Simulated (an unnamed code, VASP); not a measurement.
NiSb: VASP beside the unnamed code

File INCAR:

```
SYSTEM = NiSb
ALGO = Normal
EDIFF = 1E-6
EDIFFG = -0.05
ENCUT = 600
GGA = PS
IBRION = 2
ISIF = 3
ISMEAR = 0
LASPH = .TRUE.
LCHARG = .FALSE.
LREAL = .FALSE.
LWAVE = .FALSE.
NELM = 60
NSW = 80
PREC = Accurate
SIGMA = 0.1
```

KPOINTS

```
k-points
0
G
  6 6 6
  0 0 0
```

File POSCAR:

```
NiSb
1.0
    2.1194084817     -2.1194312360      0.0000000000
    2.1194084817      2.1194312360      0.0000000000
    0.0000000000      0.0000000000      3.0086404134
Sb Ni
1 1
Direct
    0.0000000000      0.0000000000      0.0000000000
    0.5000000000      0.5000000000      0.5000000000
```

Input for the unnamed code:

```yaml
crystal:
  lattice:
    - [2.1194084817, -2.119431236, 0.0]
    - [2.1194084817, 2.119431236, 0.0]
    - [0.0, 0.0, 3.0086404134]
  atoms:
    - { symbol: Sb, position: [0.0, 0.0, 0.0] }
    - { symbol: Ni, position: [0.5, 0.5, 0.5] }
basis:
  ecutwfc: 420
kpoints:
  mp_grid: { grid: [6, 6, 6] }
hamiltonian:
  xc: pbesol
scf:
  occupations: { method: gaussian, width: 0.1 }
output:
  forces: true
  stress: true
  eigenvalues: true
relax:
  adjacent_minimum: "off"
  f_tol: 0.05
  max_steps: 60
  cell: { stress_tol: 0.5 }
```

Alike in both runs: task relaxation of cell and atoms; functional PBEsol; k mesh 6 × 6 × 6; occupations gaussian, width 0.1 eV; no spin polarisation.

|  | VASP | unnamed code |
| --- | --- | --- |
| version | VASP 6.6.1 | unnamed code |
| potentials or method | VASP PAW PBE potentials, release 64 (Sb, Ni) | scalar-relativistic, plane waves, PAW |
| plane-wave cutoff (eV) | 600 | 420 |
| valence electrons in the cell | 15 | 33 |

```tsv
	VASP	unnamed code	unnamed code less VASP
gap on the k mesh at the Fermi level, each at its own relaxed structure (eV)	none	none	-
relaxed volume (Å³/atom)	16.71	16.58	-0.129
relaxed cell length with the largest relative difference (Å)	3.227	3.216	-0.0118
energy change over the relaxation (meV/atom)	-343	-335	+8.4
```

A gap of «none» marks a metal or a gap that the smearing closes. The two sets of potentials don't hold the same shells in valence. The unnamed code warned: «near_symmetry_operations_not_taken».

Caveats: the volume moved by over 15 % (VASP); the PAW data sets were made with another functional, which shifts forces and pressure a little (VASP). Spin polarisation is off, so any magnetic state and its effect on volume and gap are missing. Spin-orbit coupling is left out, which matters for the levels of Sb.

Run times:

|  | VASP | unnamed code |
| --- | --- | --- |
| wall time | not given | 13 s |
| run on | 1 core | 1 thread |
| processor | Intel Xeon Platinum 8259CL (Skylake/Cascade Lake) | Intel Xeon Platinum 8259CL (Skylake/Cascade Lake) |
| launch command | `mpirun -np 1 vasp_std > vasp.out` | `dft run input.yaml --threads 1 --pin off --max-ram 2560MiB --backend cpu --events-out ev --progress --plain --runs-dir out` |

Each time is that of a single run on a shared host, so it is rough. The unnamed code's time covers its whole relaxation, of 5 steps. The unnamed code was a development build. These times show the scale of the cost.
